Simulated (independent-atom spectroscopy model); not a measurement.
Neutron scattering length density of TaNbCu₆S₈

Material: TaNbCu₆S₈, density 4.452 g/cm³ (from a DFT-relaxed cell). Calculated from tabulated bound coherent scattering lengths (real part) and cross sections, with absorption scaled as 1/v; nuclear scattering only.

Wavelength 4.75 Å.

```
Scattering length density                                : 2.44 × 10⁻⁶ Å⁻²
Critical q                                               : 0.0111 Å⁻¹
Absorption coefficient                                   : 0.378 cm⁻¹
Incoherent coefficient                                   : 0.00991 cm⁻¹
N × coherent cross section (no crystal structure)        : 0.192 cm⁻¹
1/e length, absorption and incoherent                    : 25.8 mm
X-ray scattering length density at Cu Kα (rₑNΣf₁, Henke) : 33.3 × 10⁻⁶ Å⁻²
```
